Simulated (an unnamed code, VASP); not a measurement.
## KCl (60-degree jump of the V_K centre in KCl) in two plane-wave programs

One calculation is typed for both programs; each brings its own data sets. How far apart do they land? The structure shown is the end of the unnamed-code relaxation below.

Main program and level: unnamed code; plane waves, with VASP 6.6.1 beside it; PBE0 form with 40 % exact exchange.

In doubt: the hybrid run may have settled on a false gap or state (step 2), so the values of those runs are not to be relied on; a hybrid run on one k-point (step 2), which bears on gaps, levels and energies.

**1. Starting point**

The cell holds 64 atoms: 32 K and 32 Cl. Its edges and angles: a = 12.757 Å, b = 12.757 Å, c = 12.757 Å, α = 90.0°, β = 90.0°, γ = 90.0°. It derives from KCl (KCl (Fm-3m)). Nearest the centre at fractional (0.250, 0.375, 0.375): Cl47 at 1.96 Å, K11 at 2.27 Å, Cl36 at 2.29 Å, K8 at 2.55 Å, Cl38 at 3.12 Å, Cl57 at 3.80 Å, K2 at 3.85 Å, K29 at 3.93 Å. The cell carries charge +1.

**2. The unnamed code: relaxation, PBE0 form with 40 % exact exchange**

The unnamed code runs on its default PAW (the set named soft_2) files.

This run makes the geometry at which the two programs are then compared.

Contents of input.yaml:

```yaml
relax:
  f_tol: 0.02
  max_steps: 80
  escape_saddle: false
crystal:
  lattice:
    - [12.75669956, 0.0, 0.0]
    - [0.0, 12.75669956, 0.0]
    - [0.0, 0.0, 12.75669956]
  atoms:
    - { symbol: K, position: [0.0, 0.0, 0.0] }
    - { symbol: K, position: [0.0, 0.25, 0.25] }
    - { symbol: K, position: [0.25, 0.0, 0.25] }
    - { symbol: K, position: [0.25, 0.25, 0.0] }
    - { symbol: Cl, position: [0.0, 0.0, 0.25] }
    - { symbol: Cl, position: [0.0, 0.25, 0.0] }
    - { symbol: Cl, position: [0.25, 0.0, 0.0] }
    - { symbol: Cl, position: [0.25, 0.25, 0.25] }
    - { symbol: K, position: [0.0, 0.0, 0.5] }
    - { symbol: K, position: [0.0, 0.25, 0.75] }
    - { symbol: K, position: [0.25, 0.0, 0.75] }
    - { symbol: K, position: [0.25, 0.25, 0.5] }
    - { symbol: Cl, position: [0.0, 0.0, 0.75] }
    - { symbol: Cl, position: [0.051267179, 0.301267179, 0.5] }
    - { symbol: Cl, position: [0.25, 0.0, 0.5] }
    - { symbol: Cl, position: [0.25, 0.25, 0.75] }
    - { symbol: K, position: [0.0, 0.5, 0.0] }
    - { symbol: K, position: [0.0, 0.75, 0.25] }
    - { symbol: K, position: [0.25, 0.5, 0.25] }
    - { symbol: K, position: [0.25, 0.75, 0.0] }
    - { symbol: Cl, position: [0.0, 0.5, 0.25] }
    - { symbol: Cl, position: [0.0, 0.75, 0.0] }
    - { symbol: Cl, position: [0.25, 0.5, 0.0] }
    - { symbol: Cl, position: [0.25, 0.75, 0.25] }
    - { symbol: K, position: [0.0, 0.5, 0.5] }
    - { symbol: K, position: [0.0, 0.75, 0.75] }
    - { symbol: K, position: [0.25, 0.5, 0.75] }
    - { symbol: K, position: [0.25, 0.75, 0.5] }
    - { symbol: Cl, position: [0.0, 0.5, 0.75] }
    - { symbol: Cl, position: [0.0, 0.75, 0.5] }
    - { symbol: Cl, position: [0.198732821, 0.448732821, 0.5] }
    - { symbol: Cl, position: [0.25, 0.75, 0.75] }
    - { symbol: K, position: [0.5, 0.0, 0.0] }
    - { symbol: K, position: [0.5, 0.25, 0.25] }
    - { symbol: K, position: [0.75, 0.0, 0.25] }
    - { symbol: K, position: [0.75, 0.25, 0.0] }
    - { symbol: Cl, position: [0.5, 0.0, 0.25] }
    - { symbol: Cl, position: [0.5, 0.25, 0.0] }
    - { symbol: Cl, position: [0.75, 0.0, 0.0] }
    - { symbol: Cl, position: [0.75, 0.25, 0.25] }
    - { symbol: K, position: [0.5, 0.0, 0.5] }
    - { symbol: K, position: [0.5, 0.25, 0.75] }
    - { symbol: K, position: [0.75, 0.0, 0.75] }
    - { symbol: K, position: [0.75, 0.25, 0.5] }
    - { symbol: Cl, position: [0.5, 0.0, 0.75] }
    - { symbol: Cl, position: [0.5, 0.25, 0.5] }
    - { symbol: Cl, position: [0.75, 0.0, 0.5] }
    - { symbol: Cl, position: [0.75, 0.25, 0.75] }
    - { symbol: K, position: [0.5, 0.5, 0.0] }
    - { symbol: K, position: [0.5, 0.75, 0.25] }
    - { symbol: K, position: [0.75, 0.5, 0.25] }
    - { symbol: K, position: [0.75, 0.75, 0.0] }
    - { symbol: Cl, position: [0.5, 0.5, 0.25] }
    - { symbol: Cl, position: [0.5, 0.75, 0.0] }
    - { symbol: Cl, position: [0.75, 0.5, 0.0] }
    - { symbol: Cl, position: [0.75, 0.75, 0.25] }
    - { symbol: K, position: [0.5, 0.5, 0.5] }
    - { symbol: K, position: [0.5, 0.75, 0.75] }
    - { symbol: K, position: [0.75, 0.5, 0.75] }
    - { symbol: K, position: [0.75, 0.75, 0.5] }
    - { symbol: Cl, position: [0.5, 0.5, 0.75] }
    - { symbol: Cl, position: [0.5, 0.75, 0.5] }
    - { symbol: Cl, position: [0.75, 0.5, 0.5] }
    - { symbol: Cl, position: [0.75, 0.75, 0.75] }
total_charge: 1
basis:
  ecutwfc: 420
  xc_grid: 2
hamiltonian:
  xc: { preset: pbe0, exx: 0.4 }
kpoints:
  mp_grid: { grid: [1, 1, 1] }
magnetization:
  spin_polarized: true
  initial_magnetization: 1
  spin_locking: { lock_magnetization: hard }
scf:
  occupations: { method: fermi_dirac, width: 0.01 }
  max_iter: 120
output:
  forces: true
checkpoint:
  write: "../end.run"
  compress: false
  write_wavefunctions: true
  write_every: 100000
```

Command:

```console
dft run input.yaml --threads 32 --pin off --max-ram 84787MiB --backend cuda --events-out ev --progress --plain --runs-dir out --max-vram 78GiB
```

Numbers of over 12 decimals in the logs are rounded to 6 here.

The log of the run:

```text
Engine: dft, aarch64-unknown-linux-gnu
[...]
Pseudopotential: K, paw, valence charge 9, recommended cutoff 420 eV (normal), K.paw
Pseudopotential: Cl, paw, valence charge 7, recommended cutoff 420 eV (normal), Cl.paw
Functional definition: unnamed
[...]
Crystal: 64 atoms, lattice volume = 2075.941 Å³
Basis set: ecut = 420 eV, 40651 PW (Γ), exchange–correlation on 180×180×180 points (8 copies of the dense FFT grid, shifted against one another)
Bands: 320, of which v1, the nominal top of the filled ones, is band 256 counted from 1 (255 counted from 0)
[...]
Space group: Cmmm (ITA 65), of the structure as read, at distance tolerance 1.3e-4 Å
[...]
k-points: 1
[...]
Functional: x = pbe(κ = 0.804, μ = 0.219515), c = pbe(β = 0.066725), warm-up for x = 0.6 pbe(κ = 0.804, μ = 0.219515) + 0.4 exact, c = pbe(β = 0.066725)
[...]
relax step   5: F+E_penalty+E_count = -83987.44527523 eV  Δ(F+E_penalty+E_count) = -3.212e-3 eV  max|allowed force component| = 1.380e-2 eV/Å  Δτ_max = 0.0171 Å  (13 SCF iters, accepted)
hybrid SCF converged: 3 outer / 13 inner (+0 warm-up), last move |dexx| = 3.27e-9 eV, tail = 1.16e-8 eV
Magnetization: 1.0000 μB (256.0000 up, 255.0000 down)
Absolute magnetization: 1.1295 μB (∫|ρ↑−ρ↓|, with the PAW one-centre terms)
[...]
Free energy (F): -83987.445275 eV
[...]
Fermi energy:    0.492418 (↑ 2.556343, ↓ 0.488945) eV
--- Per-component energies (eV) ---
[...]
--- Forces (eV/Å), atoms counted from 1 ---
[...]
--- Band table (eV) ---
[...]
--- Relaxed structure (5 steps of the walk, 5 accepted, 0 SCFs on fresh bases) ---
[...]
```

Run time: 39 s. Hardware: 1 × NVIDIA GB200 (shared by up to 2 runs) with 32 threads of Arm Neoverse V2, shared host; peak memory 2.1 GiB.

**3. VASP: single point, PBE0 form with 40 % exact exchange**

The same cell, functional, mesh and smearing now go to VASP, with its own data sets.

Lines of VASP's logs that name or quote its potential files are left out.

The run reads the wave functions of an earlier VASP run, which isn't shown here.

Contents of INCAR:

```
SYSTEM = KCl
PREC = Accurate
ENCUT = 400
EDIFF = 1E-06
NELM = 100
ISMEAR = -1
SIGMA = 0.01
LREAL = Auto
ALGO = Normal
LHFCALC = .TRUE.
AEXX = 0.4
GGA = PE
LASPH = .TRUE.
NELECT = 511
NBANDS = 300
ISPIN = 2
MAGMOM = 0 -0 -0 -0 0 -0 -0 -0 -0 -0 -0 0 -0 -0 -0 0 0 -0 -0 0 0 -0 -0 0 0 -0 -0 0 0 -0 -0 0 0 -0 0 -0 0 0.42 0 -0 -0 0 -0 0 -0 0 0.42 0 -0 0 0 0 -0 0 0 0 0 0 0 -0 0 0 0 -0
PRECFOCK = Fast
LORBIT = 11
LWAVE = .FALSE.
LCHARG = .FALSE.
ISIF = 2
NUPDOWN = 1
```

Contents of POSCAR:

```
KCl
1.0
   12.7566995600      0.0000000000      0.0000000000
    0.0000000000     12.7566995600      0.0000000000
    0.0000000000      0.0000000000     12.7566995600
K Cl
32 32
Direct
    0.0013100000      0.0027000000      0.0000000000
    0.0065300000      0.2565300000      0.2421400000
    0.2521900000      0.9949800000      0.2472300000
    0.2544200000      0.2455800000      0.0000000000
    0.0030500000      0.9960600000      0.5000000000
    0.0065300000      0.2565300000      0.7578600000
    0.2521900000      0.9949800000      0.7527700000
    0.2779900000      0.2220100000      0.5000000000
    0.9955800000      0.5044200000      0.0000000000
    0.9978100000      0.7550200000      0.2472300000
    0.2434700000      0.4934700000      0.2421400000
    0.2486900000      0.7473000000      0.0000000000
    0.9720100000      0.5279900000      0.5000000000
    0.9978100000      0.7550200000      0.7527700000
    0.2434700000      0.4934700000      0.7578600000
    0.2469500000      0.7539400000      0.5000000000
    0.5018300000      0.9981700000      0.0000000000
    0.5050200000      0.2478100000      0.2472300000
    0.7516100000      0.0016100000      0.2487600000
    0.7527000000      0.2513100000      0.0000000000
    0.5059100000      0.9940900000      0.5000000000
    0.5050200000      0.2478100000      0.7527700000
    0.7516100000      0.0016100000      0.7512400000
    0.7460600000      0.2530500000      0.5000000000
    0.4973000000      0.4986900000      0.0000000000
    0.4983900000      0.7483900000      0.2487600000
    0.7449800000      0.5021900000      0.2472300000
    0.7481700000      0.7518300000      0.0000000000
    0.5039400000      0.4969500000      0.5000000000
    0.4983900000      0.7483900000      0.7512400000
    0.7449800000      0.5021900000      0.7527700000
    0.7440900000      0.7559100000      0.5000000000
    0.0024200000      0.0073600000      0.2541400000
    0.0035400000      0.2535400000      0.0000000000
    0.2510300000      0.9964700000      0.0000000000
    0.2549500000      0.2450500000      0.2512700000
    0.0024200000      0.0073600000      0.7458600000
    0.0527800000      0.3027800000      0.5000000000
    0.2514600000      0.9906900000      0.5000000000
    0.2549500000      0.2450500000      0.7487300000
    0.9950500000      0.5049500000      0.2512700000
    0.9989700000      0.7535300000      0.0000000000
    0.2464600000      0.4964600000      0.0000000000
    0.2475800000      0.7426400000      0.2541400000
    0.9950500000      0.5049500000      0.7487300000
    0.9985400000      0.7593100000      0.5000000000
    0.1972200000      0.4472200000      0.5000000000
    0.2475800000      0.7426400000      0.7458600000
    0.5014400000      0.9985600000      0.2518900000
    0.5035300000      0.2489700000      0.0000000000
    0.7520400000      0.0020400000      0.0000000000
    0.7573600000      0.2524200000      0.2541400000
    0.5014400000      0.9985600000      0.7481100000
    0.5093100000      0.2485400000      0.5000000000
    0.7567100000      0.0067100000      0.5000000000
    0.7573600000      0.2524200000      0.7458600000
    0.4926400000      0.4975800000      0.2541400000
    0.4979600000      0.7479600000      0.0000000000
    0.7464700000      0.5010300000      0.0000000000
    0.7485600000      0.7514400000      0.2518900000
    0.4926400000      0.4975800000      0.7458600000
    0.4932900000      0.7432900000      0.5000000000
    0.7406900000      0.5014600000      0.5000000000
    0.7485600000      0.7514400000      0.7481100000
```

Contents of KPOINTS:

```
Automatic mesh
0
Gamma
1 1 1
0 0 0
```

The projector-augmented-wave data sets are K_sv and Cl (PBE family, release 64).

Command:

```console
export OMP_NUM_THREADS=3
mpirun -np 1 vasp_gam
```

The log of the run:

```text
[banner, memory and clock lines left out]
running    1 mpi-ranks, on    1 nodes
[...]
Offloading initialized ...    1 GPUs detected
[...]
LDA part: xc-table for (Slater+PW92), standard interpolation
 found WAVECAR, reading the header
 POSCAR, INCAR and KPOINTS ok, starting setup
[...]
reading WAVECAR
 the WAVECAR file was read successfully
 initial charge from wavefunction
 entering main loop
       N       E                     dE             d eps       ncg     rms          rms(c)
DAV:   1    -0.297205587251E+03   -0.29721E+03   -0.11530E+01  1268   0.877E+00    0.922E+00
DAV:   2    -0.297499493451E+03   -0.29391E+00   -0.10261E+00  1456   0.143E+00    0.615E+00
DAV:   3    -0.297497715989E+03    0.17775E-02   -0.79608E-02  1672   0.484E-01    0.357E+00
DAV:   4    -0.297489318961E+03    0.83970E-02   -0.17523E-02  1456   0.252E-01    0.203E+00
[...]
DAV:  14    -0.297487201207E+03    0.13483E-05   -0.15948E-06   864   0.364E-03    0.115E-02
DAV:  15    -0.297487200040E+03    0.11674E-05   -0.11228E-06   856   0.303E-03    0.733E-03
DAV:  16    -0.297487199097E+03    0.94243E-06   -0.71412E-07   808   0.252E-03
   1 F= -.29748720E+03 E0= -.29748720E+03  d E =-.787862E-14  mag=     1.0000
```

Hardware: 1 × NVIDIA H100 80GB HBM3 (shared with other runs) with 1 MPI rank × 3 threads of AMD EPYC 7R13 (Zen 3), shared host.

From OUTCAR (step 3):

```text
  FREE ENERGIE OF THE ION-ELECTRON SYSTEM (eV)
  ---------------------------------------------------
  free  energy   TOTEN  =      -297.4871990973 eV

  energy  without entropy=     -297.4871990973  energy(sigma->0) =     -297.48719910

 magnetization (x)
# of ion       s       p       d       tot
------------------------------------------
    1        0.000  -0.000   0.000   0.000
    2       -0.000   0.000  -0.000  -0.000
    3       -0.000  -0.000  -0.000  -0.000
    4       -0.000  -0.000  -0.000  -0.000
    5        0.000   0.000   0.000   0.000
    6       -0.000   0.000  -0.000  -0.000
    7       -0.000  -0.000  -0.000  -0.000
    8       -0.000  -0.000  -0.000  -0.001
    9       -0.000  -0.000  -0.000  -0.000
   10       -0.000  -0.000  -0.000  -0.000
   11       -0.000   0.000  -0.000  -0.000
   12        0.000  -0.000   0.000   0.000
   13       -0.000  -0.000  -0.000  -0.001
[...]
--------------------------------------------------
tot          0.031   0.752  -0.000   0.782
```

The run ends at a pressure of -0.66 GPa, with forces up to 0.019 eV/Å.

**4. Differences**

Known differences besides the potentials themselves: exact exchange at q = 0 is treated differently, which shows on coarse meshes; VASP keeps PBE cores, the unnamed code makes them for the functional; the cutoff is 420 eV in the unnamed code and 400 eV in VASP (PREC = Accurate, projectors in real space); VASP takes a coarser grid for exact exchange (PRECFOCK = Fast); site moments are counted in spheres of each program's own size. Total energies have different zeros and are not compared.

Both answers:

```csv
quantity,unnamed code,VASP,difference
"total moment, fixed by the input (μB)",1.00,1.00,0.00
moment on Cl47 (μB),0.42,0.39,+0.03
moment on Cl38 (μB),0.42,0.39,+0.03
```

The cell carries a charge of +1 e against a uniform background, so its pressure also hangs on how the neutralising background is counted, and in a defect's cell a gap may be the spacing between its levels.

**5. Results**

* difference in moment on Cl47 (single point, PBE0 form with 40 % exact exchange): 0.029 μB

What this shows: The difference in moment on Cl47 is 0.029 μB (single point, PBE0 form with 40 % exact exchange). How closely two codes agree says nothing of how well the functional describes the real material.

[Lines on the potential files, build, host, timing and source positions are cut from VASP's logs without a mark.]

[Logs are printed without paths, hosts, clocks, repeated set-up lines and the standing remarks that a program may print on its own settings, such as how far it seeks lower states.]

[Hosts, paths, dates, database ids (printed as entryN), source tags and the programs' standing remarks are cut or masked in the printed files.]

[VASP runs that did not converge can be left out without a line of their own.]
